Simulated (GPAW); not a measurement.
Runs of GPAW 26.7.0 on KRuN. The structure is monoclinic, space group Cm (No. 8). Conventional cell: a = 5.682 Å, b = 3.291 Å, c = 5.914 Å, α = 90.00°, β = 108.65°, γ = 90.00°. Around Ru (site symmetry m) lie 3 N at 1.95 Å. Around K (site symmetry m) lie 4 N at 2.97 to 3.31 Å and 6 K at 3.28 to 3.29 Å and 3 Ru at 3.32 Å. N (site symmetry m) is surrounded by 3 Ru at 1.95 Å. The cell comes from a database or a generator and needn't be the stable form of this composition.

```csv
task,level,potentials or basis,smearing,gap on the mesh (eV),pressure (GPa),largest force (eV/Å)
single point,RPBE,"the program's PAW data sets (release 1.2.1) made for this functional, pw",gaussian 0.05 eV,0.59,1.8,0.05
single point,LDA,"the program's PAW data sets (release 1.2.1) made for this functional, pw",gaussian 0.05 eV,(b),(a),0.68
single point,PBE,"GPAW PAW data sets (gpaw-data 1.2.1), pw",gaussian 0.02 eV,0.59,-1.4,0.15
single point,PBE,"GPAW PAW data sets (gpaw-data 1.2.1), pw",fermi-dirac 0.05 eV,0.59,-1.4,0.15
```

Alike in all rows: no spin polarisation; cell as given; k mesh 9 × 9 × 5; cutoff (eV) 800.

Fill in the values left out.

(a) -9.8; (b) 0.58.

Caveats: an odd mesh through Γ misses points on the zone boundary, where band edges often lie.

A k mesh can miss the band edges, and the runs leave out spin-orbit coupling on Ru.

Not every run made on this cell is shown here.

Wall-clock times with 3 atoms in the input: LDA single point, 68 s; RPBE single point, 71 s; PBE single point (2 runs), 71 s to 5.5 min each. They ran on one thread of AMD EPYC 9R45 (Zen 5) or Arm Neoverse N1. The times give a sense of scale, and aren't a controlled comparison. The hosts were shared with other jobs, which can slow a run.
